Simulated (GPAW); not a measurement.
ZrSeS:

```
CELL_PARAMETERS angstrom
3.75002 0.00000 0.00000
-1.87501 3.24762 0.00000
0.00000 0.00000 6.23482
ATOMIC_POSITIONS crystal
Zr 0.00000 0.00000 0.01251
Se 0.66667 0.33333 0.75338
S 0.33333 0.66667 0.23411
```

The cell comes from a database or a generator and needn't be the stable form of this composition.

Base run:

| Quantity | Value |
| --- | --- |
| Program | GPAW 26.7.0 |
| Functional | PBEsol |
| Potentials or basis | PAW data sets generated in the run's folder for this functional |
| Cutoff | 600 eV |
| Basis | pw |
| k mesh | 7 × 7 × 4 |
| Occupations | fermi-dirac, width 0.05 eV |
| Spin | no spin polarisation |
| Hubbard terms | Zr d U = 3 eV |

Its results: band gap on the k mesh 1.10 eV, indirect (least direct gap 1.82 eV); pressure -0.1 GPa; largest force 0.131 eV/Å.

After a change of settings the same cell gave: band gap on the k mesh 1.59 eV, indirect (least direct gap 2.45 eV); pressure 2.6 GPa; largest force 0.478 eV/Å. Which change was it?
A. hubbard terms from Zr d U = 3 eV to none; band points from 80 to 100
B. hubbard terms from Zr d U = 3 eV to Zr d U = 2 eV
C. hubbard terms from Zr d U = 3 eV to Zr d U = 6 eV
D. k mesh from 7 × 7 × 4 to 8 × 8 × 5; hubbard terms from Zr d U = 3 eV to none

C.

Caveats: this functional lacks dispersion, which binds the layers, so the pressure and a relaxed spacing across them are unreliable.

Not every run made on this cell is shown here.

Wall-clock times with 3 atoms in the input: PBEsol single point, 44 s on one thread of Arm Neoverse V2; PBEsol band structure, 1.8 min on one thread of Arm Neoverse V2; PBEsol+U band structure (6 runs), 2 to 2.2 min each on one thread of Arm Neoverse V1. Each time covers all that its run computed. The hosts were shared, so the times are rough.
